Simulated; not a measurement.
YMn2Si2:

```
Y Mn Si
1.0
    -1.96200    1.96200    5.22850
     1.96200   -1.96200    5.22850
     1.96200    1.96200   -5.22850
Y Mn Si
1 2 2
Direct
  0.00000 0.00000 0.00000
  0.25000 0.75000 0.50000
  0.75000 0.25000 0.50000
  0.62500 0.62500 0.00000
  0.37500 0.37500 0.00000
```

* Program: an electronic-structure code
* Task: single point
* Functional: PBE
* Potentials or basis: built-in PAW
* Cutoff: 420 eV (not typed: the program's choice for these potentials)
* k mesh: 10 × 10 × 10
* Occupations: fermi-dirac, width 0.05 eV
* Spin: collinear spin, ferromagnetic start
* Starting moments: [0.0, 4.0, 4.0, 0.0, 0.0] μB

On this cell: pressure -2.7 GPa; largest force 0.529 eV/Å; net moment 3.59 μB per cell; site moments Y -0.06; Mn +1.82; Si -0.07 μB; band gap on the k mesh none (metal or under the smearing width).

The same run follows on a disturbed copy (atoms moved at random, drawn with an rms of 0.05 Å):

```
Y Mn Si
1.0
    -1.96200    1.96200    5.22850
     1.96200   -1.96200    5.22850
     1.96200    1.96200   -5.22850
Y Mn Si
1 2 2
Direct
  0.01428 0.00661 0.01629
  0.25168 0.73997 0.49628
  0.75151 0.24494 0.48952
  0.61778 0.62126 0.99295
  0.39088 0.38341 0.02184
```

Problem. What does the disturbed cell give?

Solution. The energy (extrapolated to zero smearing) moves by +9.9 meV/atom; pressure -2.7 GPa; largest force 0.934 eV/Å; net moment 3.62 μB per cell; site moments Y -0.05; Mn +1.83, +1.82; Si -0.06 μB; band gap on the k mesh none (metal or under the smearing width).

Forces on the atoms (eV/Å):
```
Y   -0.107 -0.205 -0.136
Mn   0.444 -0.315  0.297
Mn   0.235  0.640 -0.447
Si  -0.103  0.498 -0.235
Si  -0.469 -0.617  0.521
```

Stress tensor (GPa, compression positive):
```
-3.70 -0.01 -0.26
-0.01 -1.40 -1.29
-0.26 -1.29 -3.10
```

Caveats: the cell's inner coordinates are idealised or old, which leaves forces on the atoms.

Of two timed runs behind this (PBE single point; inputs of 5 atoms), the shorter took 36 s of wall time and the longer 4 min, on 2 threads of Arm Neoverse V1. Launch command: `dft run input.yaml --threads 2 --pin off --max-ram 5120MiB --backend cpu --events-out ev --progress --plain --runs-dir out`. The hosts were shared with other jobs. The program was a development build.
